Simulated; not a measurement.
BAs under changes of volume

One of the cells (13.626 Å³/atom); the others are scaled copies at fixed shape and fractional positions:

```
CELL_PARAMETERS angstrom
0.00000 2.38850 2.38850
2.38850 0.00000 2.38850
2.38850 2.38850 0.00000
ATOMIC_POSITIONS crystal
As 0.75000 0.75000 0.75000
B 0.00000 0.00000 0.00000
```

| Property | Result |
| --- | --- |
| Program | unnamed code |
| Functional | r2SCAN |
| Potentials or basis | all-electron LAPW, scalar-relativistic |
| Cutoff | 315 eV (chosen from the basis error) |
| Basis error allowed | 0.001 eV/atom |
| k mesh | 10 × 10 × 10 |
| Occupations | fermi-dirac, width 0.05 eV |
| Spin | no spin polarisation |

```tsv
volume (Å³/atom)	energy over the lowest point (meV/atom)	pressure (GPa)	gap on the mesh (eV)
12.809	27.64	10.7	1.31
13.081	?	?	?
13.354	3.63	3.7	1.35
13.626	0.00	0.7	1.37
13.899	1.25	-2.1	1.39
14.171	6.91	-4.5	1.41
14.444	16.55	-6.8	1.43
```

Problem. What does the run at 13.081 Å³/atom give?

Solution. Energy over the lowest point 12.66 meV/atom; pressure 7.0 GPa; gap on the mesh 1.33 eV.

Worked out: A Birch-Murnaghan fit of order 3 (a polynomial in V^(-2/3)) to the other rows has its minimum at 13.69 Å³/atom with B0 = V·E''(V) = 141 GPa and B' = 4.1. It gives 12.67 meV/atom at 13.081 Å³/atom, against the run's 12.66, and -dE/dV = 7.0 GPa, against 7.0. A straight line through the other rows of the gap, of slope 0.999 eV per unit of ln V, gives 1.33 eV, against the run's 1.33.

Energies are extrapolated to zero smearing.

A mesh can miss the band edges. Spin-orbit coupling on As is left out.

Cost: 6 timed runs behind this (r2SCAN single point; inputs of 2 atoms) took 15 to 17 s of wall time each (median 16 s), on one thread of Arm Neoverse V1. Launch command: `dft run input.yaml --threads 1 --pin off --max-ram 3072MiB --backend cpu --events-out ev --progress --plain --runs-dir out`. The hosts were shared with other jobs. The program was a development build.
